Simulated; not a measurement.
A plane-wave DFT run (scalar-relativistic PAW potentials unless the input names others): input and command.

```yaml
crystal:
  lattice:
    - [3.683108822, 0.0, 0.0]
    - [0.0, 3.683108822, 0.0]
    - [0.0, 0.0, 5.153252417]
  atoms:
    - { symbol: Sn, position: [0.0, 0.5, 0.2385] }
    - { symbol: Sn, position: [0.5, 0.0, 0.7615] }
    - { symbol: O, position: [0.0, 0.0, 0.0] }
    - { symbol: O, position: [0.5, 0.5, 0.0] }
basis:
  ecutwfc: 650.0
kpoints:
  mp_grid: { grid: [14, 14, 12] }
hamiltonian:
  xc: pbe
  dispersion: d3bj
scf:
  occupations: { method: gaussian, width: 0.15 }
  conv_thr: 0.3
  max_iter: 60
output:
  forces: true
  eigenvalues: true
  stress: true
```

```bash
dft run input.yaml --threads 1 --pin off --max-ram 2560MiB --backend cpu --events-out ev --progress --plain --runs-dir out
```

What will the program do with this input?

The program refuses it, because of a keyword of another program (scf.conv_thr: not typed → 0.3). Without that key it is accepted.

Abridged log:
```
Error: YAML parse error: error: line 20 column 3: unknown field `conv_thr`, expected one of max_iter, algorithm, n_extra_bands, self_checks, convergence, lower_state_search, omitted_lower_state_checks, lower_solution_reach, mixing, occupations, eigensolver, initial_density, exx
  --> <input>:20:3
   |
18 | scf:
19 |   occupations: { method: gaussian, width: 0.15 }
20 |   conv_thr: 0.3
   |   ^ unknown field `conv_thr`, expected one of max_iter, algorithm, n_extra_bands, self_checks, convergence, lower_state_search, omitted_lower_state_checks, lower_solution_reach, mixing, occupations, eigensolver, initial_density, exx
21 |   max_iter: 60
22 | output:
   |
```